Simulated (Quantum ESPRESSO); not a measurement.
# HfS2 (P-3m1) in Quantum ESPRESSO: settings compared, part 2 of 2

Quantum ESPRESSO 7.5. Earlier steps stand in the parts before.

## 3. Phonons, PBE+D2

Contents of pw.in:

```
&CONTROL
  calculation = 'scf'
  prefix = 'pwscf'
  outdir = './tmp'
  pseudo_dir = './pseudo'
  tprnfor = .true.
  tstress = .true.
  disk_io = 'low'
/
&SYSTEM
  ibrav = 0
  nat = 3
  ntyp = 2
  ecutwfc = 58
  nbnd = 19
  occupations = 'smearing'
  smearing = 'fd'
  degauss = 0.00367493
  vdw_corr = 'grimme-d2'
/
&ELECTRONS
  conv_thr = 6d-10
  electron_maxstep = 120
  mixing_beta = 0.5
/
ATOMIC_SPECIES
Hf   178.4900 Hf.upf
S     32.0600 S.upf
CELL_PARAMETERS angstrom
   3.6396641800    0.0000000000    0.0000000000
  -1.8198320900    3.1520416411    0.0000000000
   0.0000000000    0.0000000000    6.0555624700
ATOMIC_POSITIONS crystal
Hf     0.0000000000    0.0000000000    0.0000000000
S      0.3333333333    0.6666666667    0.2360479500
S      0.6666666667    0.3333333333    0.7639520500
K_POINTS automatic
6 6 4 0 0 1
```

Contents of relax.in:

```
&CONTROL
  calculation = 'vc-relax'
  prefix = 'pwscf'
  outdir = './tmp'
  pseudo_dir = './pseudo'
  tprnfor = .true.
  tstress = .true.
  disk_io = 'low'
  nstep = 40
  forc_conv_thr = 0.0001
  etot_conv_thr = 1d-06
/
&SYSTEM
  ibrav = 0
  nat = 3
  ntyp = 2
  ecutwfc = 58
  nbnd = 19
  occupations = 'smearing'
  smearing = 'fd'
  degauss = 0.00367493
  vdw_corr = 'grimme-d2'
/
&ELECTRONS
  conv_thr = 6d-10
  electron_maxstep = 120
  mixing_beta = 0.5
/
&IONS
  ion_dynamics = 'bfgs'
/
&CELL
  cell_dynamics = 'bfgs'
  press = 0
  press_conv_thr = 0.2
/
ATOMIC_SPECIES
Hf   178.4900 Hf.upf
S     32.0600 S.upf
CELL_PARAMETERS angstrom
   3.6396641800    0.0000000000    0.0000000000
  -1.8198320900    3.1520416411    0.0000000000
   0.0000000000    0.0000000000    6.0555624700
ATOMIC_POSITIONS crystal
Hf     0.0000000000    0.0000000000    0.0000000000
S      0.3333333333    0.6666666667    0.2360479500
S      0.6666666667    0.3333333333    0.7639520500
K_POINTS automatic
6 6 4 0 0 1
```

Contents of scf2.in:

```
&CONTROL
  calculation = 'scf'
  prefix = 'pwscf'
  outdir = './tmp'
  pseudo_dir = './pseudo'
  tprnfor = .true.
  tstress = .true.
  disk_io = 'low'
/
&SYSTEM
  ibrav = 0
  nat = 3
  ntyp = 2
  ecutwfc = 58
  nbnd = 19
  occupations = 'fixed'
  vdw_corr = 'grimme-d2'
/
&ELECTRONS
  conv_thr = 1d-13
  electron_maxstep = 120
  mixing_beta = 0.5
  startingpot = 'file'
  startingwfc = 'file'
/
ATOMIC_SPECIES
Hf   178.4900 Hf.upf
S     32.0600 S.upf
CELL_PARAMETERS angstrom
   3.6392324577    0.0000000000    0.0000000000
  -1.8196162288    3.1516677586    0.0000000000
   0.0000000000    0.0000000000    5.6529335119
ATOMIC_POSITIONS crystal
Hf     0.0000000000    0.0000000000    0.0000000000
S      0.3333333333    0.6666666667    0.2540368854
S      0.6666666667    0.3333333333    0.7459631146
K_POINTS automatic
6 6 4 0 0 1
```

Contents of ph.in:

```
phonons of HfS2
&INPUTPH
  prefix = 'pwscf'
  outdir = './tmp'
  tr2_ph = 1d-16
  fildyn = 'dyn'
  niter_ph = 60
  alpha_mix(1) = 0.7
  epsil = .true.
/
0.0000000000 0.0000000000 0.0000000000
```

Contents of dynmat.in:

```
&INPUT
  fildyn = 'dyn'
  asr = 'crystal'
  lperm = .true.
  filout = 'dynmat.eig'
/
```

Contents of dynmat_lo.in:

```
&INPUT
  fildyn = 'dyn'
  asr = 'crystal'
  filout = 'dynmat_lo.eig'
  q(1) = 0
  q(2) = 0
  q(3) = 1
/
```

Potentials or basis: PseudoDojo 0.4.1 SR PBE standard.

On the command line:

```console
> OMP_NUM_THREADS=1 pw.x -in pw.in > pw.out
> OMP_NUM_THREADS=1 pw.x -in relax.in > relax.out
> OMP_NUM_THREADS=1 pw.x -in scf2.in > scf2.out
> OMP_NUM_THREADS=1 ph.x -in ph.in > ph.out
> OMP_NUM_THREADS=1 dynmat.x -in dynmat.in > dynmat.out
> OMP_NUM_THREADS=1 dynmat.x -in dynmat_lo.in > dynmat_lo.out
```

pw.out:

```text
This program is part of the open-source Quantum ESPRESSO suite
     for quantum simulation of materials; please cite
[... 9 lines left out ...]
     --------------------
     sticks:   dense  smooth     PW     G-vecs:    dense   smooth      PW
     Sum         757     757    223                27991    27991    4453

     Using Slab Decomposition

     bravais-lattice index     =            0
     lattice parameter (alat)  =       6.8780  a.u.
     unit-cell volume          =     468.8181 (a.u.)^3
     number of atoms/cell      =            3
     number of atomic types    =            2
     number of electrons       =        24.00
     number of Kohn-Sham states=           19
     kinetic-energy cutoff     =      58.0000  Ry
     charge density cutoff     =     232.0000  Ry
     scf convergence threshold =      6.0E-10
     mixing beta               =       0.5000
[... 282 lines left out ...]
     4.1566   4.4171   4.6947   5.3093   8.9825  10.2145  10.7658  12.2502
    13.4952  14.1115  15.0758

          k =-0.1667 0.4811-0.2254 (  3496 PWs)   bands (ev):

   -55.2776 -23.9839 -23.8934 -23.8864  -4.9373  -4.7101   2.3806   3.2585
     4.1800   4.5555   4.8403   5.4631   8.8601  10.1403  10.7934  12.2670
    13.6159  13.9443  14.4599

     the Fermi energy is     7.3107 ev

!    total energy              =    -157.42242988 Ry
     estimated scf accuracy    <          2.8E-10 Ry
     smearing contrib. (-TS)   =      -0.00000003 Ry
     internal energy E=F+TS    =    -157.42242985 Ry

     The total energy is F=E-TS. E is the sum of the following terms:
     one-electron contribution =     -59.99684954 Ry
     hartree contribution      =      37.04889517 Ry
     xc contribution           =     -41.25559237 Ry
     ewald contribution        =     -93.11674049 Ry
     Dispersion Correction     =      -0.10214262 Ry

     convergence has been achieved in  10 iterations

     Forces acting on atoms (cartesian axes, Ry/au):

     atom    1 type  1   force =     0.00000000   -0.00000000    0.00000000
     atom    2 type  2   force =     0.00000000   -0.00000000    0.00939641
     atom    3 type  2   force =    -0.00000000   -0.00000000   -0.00939641

     Total force =     0.013289     Total SCF correction =     0.000045

     Computing stress (Cartesian axis) and pressure

          total   stress  (Ry/bohr**3)                   (kbar)     P=        0.85
   0.00002653   0.00000000   0.00000000            3.90        0.00        0.00
   0.00000000   0.00002653   0.00000000            0.00        3.90        0.00
  -0.00000000  -0.00000000  -0.00003568           -0.00       -0.00       -5.25

=------------------------------------------------------------------------------=
   JOB DONE.
=------------------------------------------------------------------------------=
```

relax.out:

```text
This program is part of the open-source Quantum ESPRESSO suite
     for quantum simulation of materials; please cite
[... 9 lines left out ...]
     --------------------
     sticks:   dense  smooth     PW     G-vecs:    dense   smooth      PW
     Sum         757     757    223                27991    27991    4453
[... 589 lines left out ...]
   0.00000021  -0.00000000   0.00000000            0.03       -0.00        0.00
  -0.00000000   0.00000021   0.00000000           -0.00        0.03        0.00
   0.00000000   0.00000000   0.00000031            0.00        0.00        0.05

=------------------------------------------------------------------------------=
   JOB DONE.
=------------------------------------------------------------------------------=
```

What came out:

```yaml
Free_energy: -2141.8828 eV
Relaxed_volume: 21.61 Å³/atom
Relaxed_cell: a = 3.639 Å, b = 3.639 Å, c = 5.653 Å, α = 90.00°, β = 90.00°, γ = 120.00°
Space_group_after_relaxing_to_0.05_Å: P-3m1 (No. 164)
Pressure_after_relaxing: 0.0 GPa
Electronic_dielectric_tensor_diagonal: 12.00, 12.00, 5.84
Born_charges_mean_of_the_diagonal: Hf +5.43; S -2.83 e
Highest_phonon_frequency_at_Γ_LO-TO_splitting_left_out: 337 cm⁻¹
Static_dielectric_tensor_diagonal: 54.80, 54.80, 6.62
```

The path:
| step | energy change (eV) | largest force (eV/Å) | pressure (GPa) | volume (Å³) |
| --- | --- | --- | --- | --- |
| 1 | 0.0000 | 0.2416 | 0.09 | 69.47 |
| 2 | -0.0025 | 0.1813 | -0.29 | 69.50 |
| 3 | -0.0058 | 0.1216 | -0.61 | 69.39 |
| 4 | -0.0106 | 0.0566 | -0.91 | 69.10 |
| 5 | -0.0168 | 0.0109 | -1.17 | 68.60 |
| 6 | -0.0246 | 0.0821 | -1.35 | 67.81 |
| 7 | -0.0333 | 0.1576 | -1.35 | 66.60 |
| 8 | -0.0382 | 0.2160 | -0.82 | 64.76 |
| 9 | -0.0398 | 0.1518 | -0.65 | 65.01 |
| 10 | -0.0415 | 0.0225 | -0.04 | 64.95 |
| 11 | -0.0416 | 0.0016 | 0.08 | 64.83 |
| 12 | -0.0417 | 0.0020 | 0.08 | 64.80 |
| 13 | -0.0417 | 0.0018 | 0.04 | 64.81 |
| 14 | -0.0417 | 0.0005 | 0.01 | 64.84 |

Final structure:
```
CELL_PARAMETERS angstrom
3.63923 0.00000 0.00000
-1.81962 3.15167 0.00000
0.00000 0.00000 5.65293
ATOMIC_POSITIONS crystal
Hf 0.00000 0.00000 0.00000
S 0.33333 0.66667 0.25404
S 0.66667 0.33333 0.74596
```

Phonon frequencies in cm⁻¹ (negative: imaginary):
| q point | frequencies |
| --- | --- |
| (0.000, 0.000, 0.000) | -2 2 2 140 140 259 259 296 337 |

Electronic dielectric tensor:
```
12.00  0.00  0.00
 0.00 12.00  0.00
 0.00  0.00  5.84
```

Born effective charge tensors (e):
atom 1, Hf
```
7.12 0.00 0.00
0.00 7.12 0.00
0.00 0.00 2.05
```
atom 2, S
```
-3.73  0.00  0.00
 0.00 -3.73  0.00
 0.00  0.00 -1.03
```
atom 3, S
```
-3.73  0.00  0.00
 0.00 -3.73  0.00
 0.00  0.00 -1.03
```

Optical modes at Γ, degenerate ones joined, polar ones without the macroscopic field:
| cm⁻¹ | components | symmetry | active in | IR intensity, summed ((D/Å)²/amu) |
| --- | --- | --- | --- | --- |
| 140 | 2 | Eu | IR | 51.23 |
| 259 | 2 | Eg | Raman | 0.00 |
| 296 | 1 | A2u | IR | 2.06 |
| 337 | 1 | A1g | Raman | 0.00 |

Zone-centre frequencies without and with the macroscopic field along z (cm⁻¹):
|  | optical modes in rising order |
| --- | --- |
| without | 140 140 259 259 296 337 |
| with the field | 140 140 259 259 315 337 |

Static dielectric tensor, electrons and zone-centre modes:
```
54.80  0.00  0.00
 0.00 54.80  0.00
 0.00  0.00  6.62
```

Caveat: the mesh is thin for the dielectric tensor, Born charges and intensities, which usually come out too large; the Born charges break their sum rule by 0.22 e, a sign of too thin a mesh. Spin-orbit coupling is left out, which matters for the levels of Hf.

## 4. How close it comes

Step 2. A measured gap of HfS2 is 1.96 eV (indirect; quoted in “Stress-Tuned Optical Transitions in Layered 1T-MX2 (M=Hf, Zr, Sn; X=S, Se) Crystals”, 2022, pmc:9565717); the calculated 1.14 eV misses it by -0.82 eV. Spin-orbit coupling on Hf is left out. The value is that of PBEsol+U on a finite k mesh, which can miss the band edges, without temperature or zero-point motion. The cell is a database's relaxed one, not the measured one, which moves gaps too.
